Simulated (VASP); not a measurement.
# VO2 (C2/m) in VASP: further runs

Runs on VO2. Level: PBE. Tasks: single point.

Program: VASP 6.6.1. These are calculated values, not measurements. Logs are shortened: lines on timing, memory, paths and dates and some standing lists are left out, and cuts for length are marked.

### 1 Starting point

Symmetry: C2/m, No. 12, monoclinic system. The conventional cell has a = 5.024 Å, b = 3.067 Å, c = 5.048 Å, α = 90.00°, β = 107.92°, γ = 90.00°. V (site symmetry 2/m) has 6 O at 1.89 to 2.02 Å as nearest neighbours. Around O (site symmetry m) lie 3 V at 1.89 to 2.02 Å.

The cell comes from a database or a generator and needn't be the stable form of this composition.

### 2 Single point, PBE, collinear spin, typed start

Input file INCAR:

```
ALGO     = Normal         # electronic algorithm
EDIFF    = 1E-7           # SCF threshold, eV
ENCUT    = 520            # plane-wave cutoff, eV
GGA      = PE             # functional
ISIF     = 2              # what is computed and relaxed
ISMEAR   = 0              # smearing method
ISPIN    = 2              # spin polarisation
LASPH    = T              # aspherical terms in the spheres
LCHARG   = F              # write CHGCAR
LMAXMIX  = 4              # l up to which the mixer works
LORBIT   = 11             # projections on sites
LREAL    = F              # projectors in reciprocal space
LWAVE    = F              # write WAVECAR
MAGMOM   = 2 0 0          # initial moments
NBANDS   = 24             # bands
NELM     = 150            # most SCF steps
PREC     = Accurate       # precision mode
SIGMA    = 0.1            # smearing width, eV
```

Input file KPOINTS:

```
k-points
0
Gamma
  6 6 4
```

Input file POSCAR:

```
VO2
1.0
    2.5120750000     -1.5335970000      0.0000000000
    2.5120750000      1.5335970000      0.0000000000
   -1.5529080000      0.0000000000      4.8032290000
V O
1 2
Direct
    0.0000000000      0.0000000000      0.0000000000
    0.7383290000      0.7383290000      0.2010800000
    0.2616710000      0.2616710000      0.7989200000
```

Potentials or basis: VASP PAW PBE potentials, release 64 (V_sv, O).

The run is started by

```bash
$ cat potpaw_PBE.64/V_sv/POTCAR potpaw_PBE.64/O/POTCAR > POTCAR
$ mpirun -np 1 vasp_std > vasp.out
```

OUTCAR:

```text
EDIFF = 1E-7
   ENCUT = 520
   GGA = PE
   ISIF = 2
   ISMEAR = 0
   ISPIN = 2
   LASPH = T
   LORBIT = 11
   LREAL = F
   NELM = 150
   PREC = Accurate

 ion  position               nearest neighbor table
   1  0.000  0.000  0.000-   2 1.89   3 1.89   2 2.02   2 2.02   3 2.02   3 2.02
   2  0.738  0.738  0.201-   1 1.89   1 2.02   1 2.02
   3  0.262  0.262  0.799-   1 1.89   1 2.02   1 2.02

  LATTYP: Found a base centered monoclinic cell.
 ALAT       =     5.0241500000
 B/A-ratio  =     0.6104901327
 C/A-ratio  =     1.0047515682
 COS(beta)  =    -0.3076269909

  Lattice vectors:

 A1 = (   2.5120750000,  -1.5335970000,   0.0000000000)
 A2 = (   2.5120750000,   1.5335970000,   0.0000000000)
 A3 = (  -1.5529080000,   0.0000000000,   4.8032290000)

Analysis of symmetry for initial positions (statically):
=====================================================================
 Subroutine PRICEL returns:
 Original cell was already a primitive cell.

 Routine SETGRP: Setting up the symmetry group for a
 base centered monoclinic supercell.

 Subroutine GETGRP returns: Found  4 space group operations
 (whereof  4 operations were pure point group operations)
 out of a pool of  4 trial point group operations.

The static configuration has the point symmetry C_2h.

Analysis of symmetry for dynamics (positions and initial velocities):
=====================================================================
 Subroutine PRICEL returns:
 Original cell was already a primitive cell.

 Routine SETGRP: Setting up the symmetry group for a
 base centered monoclinic supercell.

 Subroutine GETGRP returns: Found  4 space group operations
 (whereof  4 operations were pure point group operations)
 out of a pool of  4 trial point group operations.

The dynamic configuration has the point symmetry C_2h.

Analysis of structural, dynamic, and magnetic symmetry:
=====================================================================
 Subroutine PRICEL returns:
 Original cell was already a primitive cell.

 Routine SETGRP: Setting up the symmetry group for a
 base centered monoclinic supercell.

 Subroutine GETGRP returns: Found  4 space group operations
 (whereof  4 operations were pure point group operations)
 out of a pool of  4 trial point group operations.

The overall configuration has the point symmetry C_2h.

 Subroutine INISYM returns: Found  4 space group operations
 (whereof  4 operations are pure point group operations),
 and found     1 'primitive' translations

----------------------------------------------------------------------------------------

                                     Primitive cell

  volume of cell :      37.0090

  direct lattice vectors                    reciprocal lattice vectors
     2.512075000 -1.533597000  0.000000000     0.199038643 -0.326030893  0.064350191
     2.512075000  1.533597000  0.000000000     0.199038643  0.326030893  0.064350191
    -1.552908000  0.000000000  4.803229000     0.000000000  0.000000000  0.208193280

  length of vectors
     2.943202433  2.943202433  5.048022591     0.387367361  0.387367361  0.208193280

  position of ions in fractional coordinates (direct lattice)
     0.000000000  0.000000000  0.000000000
     0.738329000  0.738329000  0.201080000
     0.261671000  0.261671000  0.798920000

  ion indices of the primitive-cell ions
   primitive index   ion index
                 1           1
                 2           2
                 3           3

----------------------------------------------------------------------------------------

 KPOINTS: k-points

Automatic generation of k-mesh.
 Grid dimensions read from file:
 generate k-points for:    6    6    4

 Generating k-lattice:

  Cartesian coordinates                     Fractional coordinates (reciprocal lattice)
     0.033173107 -0.054338482  0.010725032     0.166666667  0.000000000  0.000000000
     0.033173107  0.054338482  0.010725032     0.000000000  0.166666667  0.000000000
     0.000000000  0.000000000  0.052048320     0.000000000  0.000000000  0.250000000

  Length of vectors
     0.064561227  0.064561227  0.052048320

  Shift w.r.t. Gamma in fractional coordinates (k-lattice)
     0.000000000  0.000000000  0.000000000

 Subroutine IBZKPT returns following result:
 ===========================================

 Found     47 irreducible k-points:

 Following reciprocal coordinates:
            Coordinates               Weight
  0.000000  0.000000  0.000000      1.000000
  0.166667 -0.000000 -0.000000      4.000000
  0.333333  0.000000 -0.000000      4.000000
  0.500000 -0.000000 -0.000000      2.000000
  0.166667  0.166667 -0.000000      2.000000
  0.333333  0.166667 -0.000000      4.000000
[... 16 lines left out ...]
 -0.333333  0.166667  0.250000      4.000000
 -0.166667  0.166667  0.250000      4.000000
 [... further k-points ...]
   k-points           NKPTS =     47   k-points in BZ     NKDIM =     47   number of bands    NBANDS=     24
   number of dos      NEDOS =    301   number of ions     NIONS =      3
   total plane-waves  NPLWV =  23040
   dimension x,y,z NGX =    24 NGY =   24 NGZ =   40
   dimension x,y,z NGXF=    48 NGYF=   48 NGZF=   80
   ions per type =               1   2
   NGX,Y,Z   is equivalent  to a cutoff of  13.56, 13.56, 13.17 a.u.
   NGXF,Y,Z  is equivalent  to a cutoff of  27.11, 27.11, 26.35 a.u.
 SYSTEM =  unknown system
   PREC   = accura    normal or accurate (medium, high low for compatibility)
   ISTART =      0    job   : 0-new  1-cont  2-samecut
   ICHARG =      2    charge: 1-file 2-atom 10-const
   ISPIN  =      2    spin polarized calculation?
   LNONCOLLINEAR =      F non collinear calculations
   LSORBIT =      F    spin-orbit coupling
   LASPH  =      T    aspherical Exc in radial PAW
   ENCUT  =  520.0 eV  38.22 Ry    6.18 a.u.   5.47  5.47  9.39*2*pi/ulx,y,z
   NELM   =    150;   NELMIN=  2; NELMDL= -5     # of ELM steps
   EDIFF  = 0.1E-06   stopping-criterion for ELM
   LREAL  =      F    real-space projection
   EDIFFG = 0.1E-05   stopping-criterion for IOM
   NSW    =      0    number of steps for IOM
   IBRION =     -1    ionic relax: 0-MD 1-quasi-New 2-CG
   NFREE  =      0    steps in history (QN), initial steepest desc. (CG)
   ISIF   =      2    stress and relaxation
   ISYM   =      2    0-nonsym 1-usesym 2-fastsym
   POTIM  = 0.5000    time-step for ionic-motion
   TEBEG  =    0.0;   TEEND  =   0.0 temperature during run
   PSTRESS=    0.0 pullay stress
   NELECT =      25.0000    total number of electrons
   NUPDOWN=      -1.0000    fix difference up-down
   EMIN   =  10.00;   EMAX   =-10.00  energy-range for DOS
   EFERMI =   0.00;   METHOD = LEGACY
   ISMEAR =     0;   SIGMA  =   0.10  broadening in eV -4-tet -1-fermi 0-gaus
   EFERMI_NEDOS =   21; number of points for ismear=-14 and -15
   IALGO  =     38    algorithm
   IMIX   =      4    mixing-type and parameters
     AMIX     =   0.40;   BMIX     =  1.00
     AMIX_MAG =   1.60;   BMIX_MAG =  1.00
  volume/ion in A,a.u.               =      12.34        83.25
  Fermi-wavevector in a.u.,A,eV,Ry     =   1.436434  2.714467 28.073495  2.063344
  Thomas-Fermi vector in A             =   2.555623
   LORBIT       =     11    0 simple, 1 ext, 2 COOP (PROOUT), +10 PAW based schemes
   GGA     = PE    functional components
   LHFCALC =     F    Hartree Fock is set to
   AEXX    =    0.0000 exact exchange contribution
   IVDW    =     0    specifies the selected vdW correction
   LEPSILON=     F    determine dielectric tensor
   LRPA    =     F    only Hartree local field effects (RPA)
 spin polarized calculation
 Gauss-broadening in eV      SIGMA  =   0.10
  energy-cutoff  :      520.00
  volume of cell :       37.01
 maximum number of plane-waves:      1013
 NGX is ok and might be reduce to    24
   NGX = 11   NGY = 11   NGZ = 19

 number of electron      24.9999994 magnetization       0.9999914

 Free energy of the ion-electron system (eV)
  ---------------------------------------------------
  ext. energy  EPLUGINS =         0.00000000
  ---------------------------------------------------
  free energy    TOTEN  =       -25.42942895 eV

  energy without entropy =      -25.42028338  energy(sigma->0) =      -25.42485617

 E-fermi :   3.6621     XC(G=0): -10.2001

 val. band max:        3.6442338107   @ k =  -0.1667  -0.3333   0.2500
 cond. band min:       3.6954705940   @ k =   0.3333   0.0000   0.5000
 fundamental gap:      0.0512367832
 Fermi energy:         3.6620895410

 spin component 1

 k-point     1 :       0.0000    0.0000    0.0000
  band No.  band energies     occupation
      1     -62.4243      1.00000
      2     -36.2425      1.00000
      3     -36.0944      1.00000
      4     -36.0793      1.00000
      5     -15.9078      1.00000
      6     -13.9987      1.00000
[... 16 lines left out ...]
     23      22.9785      0.00000
     24      25.2085      0.00000

 k-point     2 :       0.1667   -0.0000   -0.0000
  band No.  band energies     occupation
      1     -62.4157      1.00000
      2     -36.2645      1.00000
      3     -36.1337      1.00000
      4     -36.0945      1.00000
      5     -15.6206      1.00000
      6     -14.1197      1.00000
[... 16 lines left out ...]
     23      23.3143      0.00000
     24      25.0065      0.00000
[... 565 lines left out ...]
     23      21.5426      0.00000
     24      23.4906      0.00000

 k-point    24 :      -0.1667    0.1667    0.2500
  band No.  band energies     occupation
      1     -62.4039      1.00000
      2     -36.2792      1.00000
      3     -36.2241      1.00000
      4     -36.0954      1.00000
      5     -15.1857      1.00000
      6     -14.2905      1.00000
[... 16 lines left out ...]
     23      22.6364      0.00000
     24      24.0197      0.00000

 [... further k-points ...]

 spin component 2

 k-point     1 :       0.0000    0.0000    0.0000
  band No.  band energies     occupation
      1     -61.3357      1.00000
      2     -35.4772      1.00000
      3     -34.9246      1.00000
      4     -34.7847      1.00000
      5     -15.9336      1.00000
      6     -14.0546      1.00000
[... 16 lines left out ...]
     23      23.3751      0.00000
     24      25.4241      0.00000

 k-point     2 :       0.1667   -0.0000   -0.0000
  band No.  band energies     occupation
      1     -61.3267      1.00000
      2     -35.5107      1.00000
      3     -34.9790      1.00000
      4     -34.7773      1.00000
      5     -15.6490      1.00000
      6     -14.1758      1.00000
[... 16 lines left out ...]
     23      23.6664      0.00000
     24      25.2786      0.00000
[... 565 lines left out ...]
     23      21.7884      0.00000
     24      23.6085      0.00000

 k-point    24 :      -0.1667    0.1667    0.2500
  band No.  band energies     occupation
      1     -61.3143      1.00000
      2     -35.5370      1.00000
      3     -35.0801      1.00000
      4     -34.7614      1.00000
      5     -15.2183      1.00000
      6     -14.3485      1.00000
[... 16 lines left out ...]
     23      22.8503      0.00000
     24      24.2390      0.00000

 [... further k-points ...]

------------------------ aborting loop because EDIFF is reached ----------------------------------------

  FORCE on cell =-STRESS in cart. coord.  units (eV):
  Direction    XX          YY          ZZ          XY          YZ          ZX
  --------------------------------------------------------------------------------------
  -------------------------------------------------------------------------------------
  Total       -1.5157859     -2.4128169     -0.6413617      0.0000000      0.0000000     -0.4090636
  in kB      -65.6207685   -104.4546554    -27.7655620      0.0000000      0.0000000    -17.7090101
  external PRESSURE =     -65.9469953 kB  Pullay stress =       0.0000000 kB

 VOLUME and BASIS-vectors are now :
 -----------------------------------------------------------------------------
  energy-cutoff  :      520.00
  volume of cell :       37.01
      direct lattice vectors                 reciprocal lattice vectors
     2.512075000 -1.533597000  0.000000000     0.199038643 -0.326030893  0.064350191
     2.512075000  1.533597000  0.000000000     0.199038643  0.326030893  0.064350191
    -1.552908000  0.000000000  4.803229000     0.000000000  0.000000000  0.208193280

 POSITION                                       TOTAL-FORCE (eV/Angst)
 -----------------------------------------------------------------------------------
      0.00000      0.00000      0.00000        -0.000000      0.000000      0.000000
      3.39722      0.00000      0.96583        -0.220113      0.000000     -0.417603
      0.07403      0.00000      3.83740         0.220113      0.000000      0.417603
 -----------------------------------------------------------------------------------
    total drift:                                0.000000      0.000000     -0.000000

  FREE ENERGIE OF THE ION-ELECTRON SYSTEM (eV)
  ---------------------------------------------------
  free  energy   TOTEN  =       -25.4294289517 eV

  energy  without entropy=      -25.4202833825  energy(sigma->0) =      -25.42485617

 total charge

# of ion       s       p       d       tot
------------------------------------------
    1        2.260   6.299   2.883  11.441
    2        1.579   3.418   0.000   4.997
    3        1.579   3.418   0.000   4.997
--------------------------------------------------
tot          5.417  13.135   2.883  21.435

 magnetization (x)

# of ion       s       p       d       tot
------------------------------------------
    1        0.012   0.007   1.015   1.035
    2       -0.001  -0.044   0.000  -0.045
    3       -0.001  -0.044   0.000  -0.045
--------------------------------------------------
tot          0.011  -0.081   1.015   0.946
```

Run time: 96 s. Hardware: 1 thread of Intel Xeon Platinum 8488C (Sapphire Rapids), shared host; peak memory 0.21 GiB.

What came out:

```yaml
Free_energy: -25.4294 eV
Pressure: -6.6 GPa
Largest_force: 0.472 eV/Å
Band_gap_on_the_k_mesh: none (metal or under the smearing width)
Net_moment: 1.00 μB per cell
Site_moments: V +1.03; O -0.04 μB
Valence_electrons_inside_the_program's_atomic_spheres: V 11.44; O 5.00
```

Forces on the atoms (eV/Å):
```
V    0.000  0.000  0.000
O   -0.220  0.000 -0.418
O    0.220  0.000  0.418
```

Caveat: the k mesh is coarse (spacing up to 0.41 Å⁻¹), so the values aren't converged; semilocal functionals often make such compounds metallic where correlation or magnetic order opens a gap, which also shifts bond lengths.

[end of part 1 of 2]
